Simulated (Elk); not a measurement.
LuBi: levels along high-symmetry lines

```
CELL_PARAMETERS angstrom
0.00000 3.10197 3.10197
3.10197 0.00000 3.10197
3.10197 3.10197 0.00000
ATOMIC_POSITIONS crystal
Lu 0.50000 0.50000 0.50000
Bi 0.00000 0.00000 0.00000
```

Atoms are numbered in the order listed.

Structure from Materials Project entry mp-568059 (possibly hypothetical), not relaxed further.

No spin–orbit coupling, which matters for the heavy atoms here.

The calculation used DFT, PBE, all-electron APW+lo, Dirac cores, scalar-relativistic bands in Elk 11.2.3 with local patches.

Settings: a Γ-centred 8×8×8 k mesh, Fermi–Dirac smearing of 0.0272 eV, R·Kmax = 8 on the mean sphere radius, lmax = 10, no spin polarisation; no run of a second program bears this one out, and levels, gaps and moments can depend on Elk's basis and start.

Points in fractions of the reciprocal vectors of this cell: Γ (0, 0, 0), X (0.5, 0, 0.5), U (0.625, 0.25, 0.625), K (0.375, 0.375, 0.75), L (0.5, 0.5, 0.5), W (0.5, 0.25, 0.75). The path joins them by straight lines in the order Γ–X–U–K–Γ–L–W–X; legs that retrace an earlier one aren't tabulated. Energies are in eV from the Fermi level.

(1) Metal or insulator at this level of theory?

(2) Tabulate bands 18 to 23, counted from the lowest band of the run, along the path.

## Answers

(1) No gap opens: metallic or semimetallic.

(2) 
```
k (1/Å)  point  band 18  band 19  band 20  band 21  band 22  band 23
   0.00      Γ     0.88     0.88     0.88     1.16     1.16     1.16
   0.14           -0.32     0.37     0.37     1.05     1.76     1.76
   0.29           -1.65    -0.13    -0.13     0.75     2.09     2.17
   0.43           -2.65    -0.50    -0.50     0.40     2.24     2.37
   0.58           -3.26    -0.75    -0.75     0.07     2.43     2.50
   0.72           -3.49    -0.88    -0.88    -0.18     2.23     2.61
   0.87           -3.45    -0.94    -0.94    -0.34     1.62     2.74
   1.01      X    -3.39    -0.95    -0.95    -0.40     1.33     2.79
   1.13           -3.35    -1.57    -1.03    -0.05     1.71     2.96
   1.25           -3.26    -2.43    -1.23     0.34     2.48     3.38
   1.37      U    -3.18    -3.10    -1.45     0.78     3.04     3.14
   1.49           -3.41    -2.92    -1.68     1.15     2.88     3.04
   1.62           -3.54    -2.70    -2.01     1.68     2.47     2.99
   1.74           -3.54    -2.70    -2.01     1.68     2.47     2.99
   1.87           -3.41    -2.92    -1.68     1.15     2.88     3.04
   1.99      K    -3.18    -3.10    -1.45     0.78     3.04     3.14
   2.13           -3.78    -2.84    -1.63     1.42     2.80     3.18
   2.26           -4.02    -2.49    -1.70     2.12     2.44     3.06
   2.39           -3.85    -2.06    -1.61     2.09     2.55     2.94
   2.53           -3.31    -1.54    -1.35     1.77     2.43     2.62
   2.66           -2.47    -0.95    -0.93     1.51     2.09     2.27
   2.80           -1.41    -0.34    -0.31     1.32     1.67     2.10
   2.93           -0.17     0.36     0.36     1.20     1.38     1.62
   3.07      Γ     0.88     0.88     0.88     1.16     1.16     1.16
   3.21           -0.29     0.31     0.31     1.34     1.34     1.34
   3.36           -1.66    -0.40    -0.40     1.37     1.56     1.56
   3.50           -2.90    -1.01    -1.01     1.48     1.90     1.90
   3.65           -3.92    -1.45    -1.45     1.73     2.30     2.30
   3.80           -4.63    -1.73    -1.73     2.16     2.68     2.68
   3.94      L    -4.90    -1.82    -1.82     2.68     2.86     2.86
   4.06           -4.83    -1.90    -1.80     2.57     2.61     2.87
   4.18           -4.61    -2.10    -1.77     2.28     2.46     2.94
   4.30           -4.26    -2.34    -1.78     1.96     2.38     3.04
   4.42           -3.81    -2.57    -1.93     1.80     2.36     3.07
   4.54           -3.29    -2.72    -2.27     1.90     2.35     2.78
   4.66      W    -2.77    -2.77    -2.73     2.20     2.35     2.35
   4.79           -3.05    -2.55    -2.40     1.63     2.16     2.93
   4.91           -3.24    -2.04    -1.93     0.86     2.04     3.32
   5.04           -3.35    -1.39    -1.36     0.11     1.68     3.00
   5.16      X    -3.39    -0.95    -0.95    -0.40     1.33     2.79
```

The Elk run behind this (2 atoms in its input) took 51 s of wall time on one thread (processor not recorded).
